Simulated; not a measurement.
HfPbO3:

```xyz
5
Lattice="4.1555 0.0000 0.0000 0.0000 4.1555 0.0000 0.0000 0.0000 4.1555" Properties=species:S:1:pos:R:3 pbc="T T T"
Pb    0.0000    0.0000    0.0000
Hf    2.0777    2.0777    2.0777
O     2.0777    2.0777    0.0000
O     2.0777    0.0000    2.0777
O     0.0000    2.0777    2.0777
```

The cell comes from a database or a generator and needn't be the stable form of this composition.

- Program: an electronic-structure code
- Task: relaxation of cell and atoms
- Functional: RPBE
- Dispersion: D3(BJ)
- Potentials or basis: built-in PAW
- Cutoff: 420 eV (not typed: the program's choice for these potentials)
- k mesh: 7 × 7 × 7
- Occupations: fermi-dirac, width 0.05 eV
- Spin: no spin polarisation

At the start: volume 14.35 Å³/atom.

Task: How do energy, volume and symmetry change on relaxing?

Result: It ends after 8 steps and the volume is 13.16 Å³/atom (-8.3 %); space group Pm-3m (No. 221, to 0.05 Å).

Step by step:
```
step  energy change (eV)  largest force (eV/Å)  volume (Å³)
   1              0.0000                0.0000        71.76
   2             -0.2309                0.0000        63.18
   3             -0.2978                0.0000        66.34
   4             -0.3006                0.0000        65.96
   5             -0.3007                0.0000        65.93
   6             -0.2893                0.0000        65.93
   7             -0.2898                0.0000        65.82
   8             -0.2896                0.0000        65.82
```

Final structure:
```
Pb Hf O
1.0
     4.03748    0.00000    0.00000
     0.00000    4.03748    0.00000
     0.00000    0.00000    4.03748
Pb Hf O
1 1 3
Direct
  0.00000 0.00000 0.00000
  0.50000 0.50000 0.50000
  0.50000 0.50000 0.00000
  0.50000 0.00000 0.50000
  0.00000 0.50000 0.50000
```

Caveat: the plane-wave basis is chosen anew once the cell has moved, so the energies of steps on either side of that aren't comparable; the pressure holds a Pulay correction of +0.5 GPa for the finite cutoff; the PAW data sets come from PBE, with cores solved anew for the run's functional, which leaves a small shift of forces and pressure.

A run of the RPBE+D3(BJ) cell relaxation behind this (5 atoms in its input) took 19 s of wall time on one thread of Intel Xeon at 2.3 GHz, with a peak memory of 0.42 GiB. The command was `dft run input.yaml --threads 1 --pin off --max-ram 3584MiB --backend cpu --events-out ev --progress --plain --runs-dir out`. The host was shared, so the time is rough. The program was a development build.
